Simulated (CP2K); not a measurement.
# CrN under changes of volume

One of the cells (10.646 Å³/atom); the others are scaled copies at fixed shape and fractional positions:

```
Cr N
1.0
     3.11107    0.00000    0.00000
     1.55553    2.69427    0.00000
     1.55553    0.89809    2.54018
Cr N
1 1
Direct
  0.75000 0.75000 0.75000
  0.00000 0.00000 0.00000
```

The cell comes from a database or a generator and needn't be the stable form of this composition.

* Program: CP2K 2026.2
* Functional: LDA
* Potentials or basis: GTH_POTENTIALS Cr GTH-PADE-q14, N GTH-PADE-q5; TZVP-MOLOPT-SR-GTH, TZVP-MOLOPT-PBE-GTH basis
* Density cutoff: 6803 eV
* k mesh: 10 × 10 × 10
* Occupations: fermi-dirac, width 0.05 eV
* Spin: collinear spin, ferromagnetic start
* Starting moments: [3.0, 0.0] μB

```tsv
volume (Å³/atom)	energy over the lowest point (meV/atom)	pressure (GPa)	moment (μB per cell)
10.007	0.00	-2.7	1.66
10.220	6.41	-6.8	1.78
10.433	?	?	?
10.646	33.79	-14.4	1.92
10.859	55.12	-17.9	1.96
11.072	80.88	-21.0	2.00
11.285	110.49	-23.7	2.04
```

**Question.** What does the run at 10.433 Å³/atom give?

**Answer.** Energy over the lowest point 17.48 meV/atom; pressure -10.6 GPa; moment 1.87 μB per cell.

Worked out: A Birch-Murnaghan fit of order 3 (a polynomial in V^(-2/3)) to the other rows has its minimum at 9.87 Å³/atom, just outside them, with B0 = V·E''(V) = 194 GPa (rough, since the energies scatter). It gives 17.64 meV/atom at 10.433 Å³/atom, against the run's 17.48, and -dE/dV = -10.5 GPa, against -10.6. A parabola through the other rows of the moment, of slope 0.351 μB per Å³/atom there, gives 1.85 μB, against the run's 1.87.

Energies are extrapolated to zero smearing.

Caveats: the basis of atomic orbitals isn't converged, which shifts pressures, moduli and gaps; a cell with one magnetic atom can't hold antiferromagnetic order, which such compounds often take.

Time and hardware: 7 timed runs behind this (LDA single point; inputs of 2 atoms) needed 3.8 to 5.3 min of wall time each (median 4.3 min), on one thread of AMD EPYC 7R43 (Zen 3). Launch command: `OMP_NUM_THREADS=1 cp2k.psmp -i crn_eos.inp -o crn_eos.out`. The hosts were shared, so the times are rough.
